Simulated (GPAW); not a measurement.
MoS2:

```
CELL_PARAMETERS angstrom
3.22746 0.00000 0.00000
-1.61373 2.79507 0.00000
0.00000 0.00000 6.31247
ATOMIC_POSITIONS crystal
Mo 0.00000 0.00000 0.50000
S 0.66667 0.33333 0.74468
S 0.33333 0.66667 0.25532
```

Measurements of this composition are mostly on another form, of space group No. 194.

```yaml
Program: GPAW 26.7.0
Task: relaxation of cell and atoms
Functional: PBEsol
Dispersion: D3
Potentials_or_basis: PAW data sets generated in the run's folder for this functional
Cutoff: 600 eV
Basis: pw
k_mesh: 7 × 7 × 3
Occupations: fermi-dirac, width 0.05 eV
Spin: no spin polarisation
```

At the start: pressure -4.9 GPa; volume 18.98 Å³/atom.

**Question.** How do energy, volume and symmetry change on relaxing?

**Answer.** Over 13 steps the energy falls by 43.7 meV/atom and the volume is 16.15 Å³/atom (-14.9 %); space group P-3m1 (No. 164, to 0.05 Å).

The path:
| step | energy change (eV) | largest force (eV/Å) | pressure (GPa) | volume (Å³) |
| --- | --- | --- | --- | --- |
| 1 | 0.0000 | 0.0159 | -4.95 | 56.94 |
| 2 | -0.0143 | 0.1311 | -3.93 | 56.47 |
| 3 | -0.0509 | 0.5665 | 0.65 | 54.22 |
| 4 | -0.0611 | 0.5303 | 1.04 | 53.68 |
| 5 | -0.0845 | 0.1900 | 0.37 | 52.28 |
| 6 | -0.0868 | 0.0558 | -0.16 | 51.96 |
| 7 | -0.0877 | 0.0154 | -0.36 | 51.88 |
| 8 | -0.0922 | 0.1236 | -1.10 | 51.51 |
| 9 | -0.0997 | 0.2554 | -1.79 | 50.88 |
| 10 | -0.1132 | 0.3644 | -2.16 | 49.57 |
| 11 | -0.1258 | 0.3058 | -1.87 | 48.46 |
| 12 | -0.1293 | 0.1531 | -0.82 | 48.04 |
| 13 | -0.1312 | 0.0545 | 0.24 | 48.46 |

Final structure:
```
Mo S
1.0
     3.15716    0.00000    0.00000
    -1.57858    2.73418    0.00000
     0.00000    0.00000    5.61381
Mo S
1 2
Direct
  0.00000 0.00000 0.50000
  0.66667 0.33333 0.77777
  0.33333 0.66667 0.22223
```

Caveat: the real-space grid changes only in steps as the cell moves.

The PBEsol+D3 cell relaxation behind this (3 atoms in its input) took 74 s of wall time on one thread of AMD EPYC 9R45 (Zen 5). The host was shared with other jobs.
